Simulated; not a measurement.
Runs of the program on BP. It takes space group P6_3mc (No. 186, hexagonal). Conventional cell: a = 3.188 Å, b = 3.188 Å, c = 5.290 Å, α = 90.00°, β = 90.00°, γ = 120.00°. Around P (site symmetry 3m) lie 4 B at 1.96 to 1.98 Å. B (site symmetry 3m) has 4 P at 1.96 to 1.98 Å as nearest neighbours. Measurements of this composition are mostly on another form, of space group No. 216.

```csv
task,level,k mesh,cutoff (eV),smearing,points for each segment of the path,gap on the mesh (eV),pressure (GPa),V0 of scaled cells (Å³/atom),B0 (GPa)
equation of state,PBEsol,10 × 10 × 5,420,fermi-dirac 0.05 eV,-,-,-,11.54,170
equation of state,r2SCAN,10 × 10 × 5,500,fermi-dirac 0.05 eV,-,-,-,11.67,170
band structure,PBE,10 × 10 × 5,420,fermi-dirac 0.05 eV,14,1.17,1.7,-,-
equation of state,LDA,10 × 10 × 5,420,fermi-dirac 0.05 eV,-,-,-,11.32,(c)
phonons,PBE,8 × 8 × 4,420,fixed,-,1.18,-,-,-
Born charges and dielectric tensor,PBE,8 × 8 × 4,420,fixed,-,1.18,-,-,-
band structure,r2SCAN,10 × 10 × 5,500,fermi-dirac 0.05 eV,14,1.33,0.4,-,-
band structure,LDA,10 × 10 × 5,420,fermi-dirac 0.05 eV,14,1.06,(a),-,-
band structure,PBEsol,10 × 10 × 5,420,fermi-dirac 0.05 eV,14,(b),-1.4,-,-
```

Alike in all rows: potentials or basis built-in PAW; no spin polarisation; cell as given.

Q: Fill in the values left out.

A: (a) -4.7; (b) 1.01; (c) 177.

Caveats: the k mesh misses the band edges, so the gap on the mesh is wider than the one along the path (some runs); the cell was scaled at fixed shape and fractional positions, which overstates the stiffness of a crystal with free parameters, most of all of layers and chains (some runs); the PAW data sets come from PBE, with cores solved anew for the run's functional, which leaves a small shift of forces and pressure (some runs); the PAW data sets were made with another functional, which shifts forces and pressure a little (some runs).

Time and hardware: 9 timed runs behind this took 5 to 43 s of wall time each (median 12 s), on one thread of Intel Xeon at 2.3 GHz. Of these: PBE band structure (4 atoms), 5 s; PBEsol band structure (4 atoms), 5.1 s; LDA equation of state (4 atoms), 11 s; r2SCAN band structure (4 atoms), 12 s; r2SCAN equation of state (4 atoms), 22 s; PBE phonon run, 43 s. Launch command of the longest: `dft run input.yaml --threads 1 --pin off --max-ram 3584MiB --backend cpu --events-out ev --progress --plain --runs-dir out`. Each time covers all that its run computed. The hosts were shared, and the program was a development build.
